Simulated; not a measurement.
The system is Li3Sb.

```
CELL_PARAMETERS angstrom
0.00000 3.27246 3.27246
3.27246 0.00000 3.27246
3.27246 3.27246 0.00000
ATOMIC_POSITIONS crystal
Sb 0.00000 0.00000 0.00000
Li 0.25000 0.25000 0.25000
Li 0.75000 0.75000 0.75000
Li 0.50000 0.50000 0.50000
```

The cell comes from a database or a generator and needn't be the stable form of this composition.

```yaml
Program: an electronic-structure code
Task: single point
Functional: PBE
Potentials_or_basis: all-electron LAPW, scalar-relativistic
Cutoff: 153 eV (chosen from the basis error)
Basis_error_allowed: 0.001 eV/atom
k_mesh: 7 × 7 × 7
Occupations: fermi-dirac, width 0.05 eV
Spin: no spin polarisation
```

On this cell: pressure 0.1 GPa; largest force zero by symmetry; band gap on the k mesh 0.81 eV, indirect (least direct gap 2.30 eV).

The same run follows on a disturbed copy (atoms moved at random, drawn with an rms of 0.05 Å):

```
Sb Li
1.0
     0.00000    3.27246    3.27246
     3.27246    0.00000    3.27246
     3.27246    3.27246    0.00000
Sb Li
1 3
Direct
  0.00443 0.00935 0.00083
  0.24868 0.26407 0.24020
  0.74295 0.75360 0.75282
  0.50795 0.49083 0.49125
```

**Question.** What does the disturbed cell give?

**Answer.** The energy moves by +2.6 meV/atom; pressure 0.2 GPa; largest force 0.166 eV/Å; band gap on the k mesh 0.78 eV, indirect (least direct gap 2.27 eV).

Forces on the atoms (eV/Å):
```
Sb  -0.034 -0.133 -0.093
Li  -0.008  0.109 -0.029
Li  -0.038  0.049  0.107
Li   0.080 -0.024  0.015
```

Stress tensor (GPa, compression positive):
```
0.17 0.07 0.01
0.07 0.12 0.02
0.01 0.02 0.15
```

Caveats: spin-orbit coupling is left out, which moves the levels of the heavy elements; an odd mesh through Γ misses points on the zone boundary, where band edges often lie.

Timing: of two timed runs behind this (PBE single point; inputs of 4 atoms), the shorter took 2.2 s of wall time and the longer 22 s, on 2 threads of Arm Neoverse V2. Launch command: `dft run input.yaml --threads 2 --pin off --max-ram 6144MiB --backend cpu --events-out ev --progress --plain --runs-dir out`. The hosts were shared, and the program was a development build.
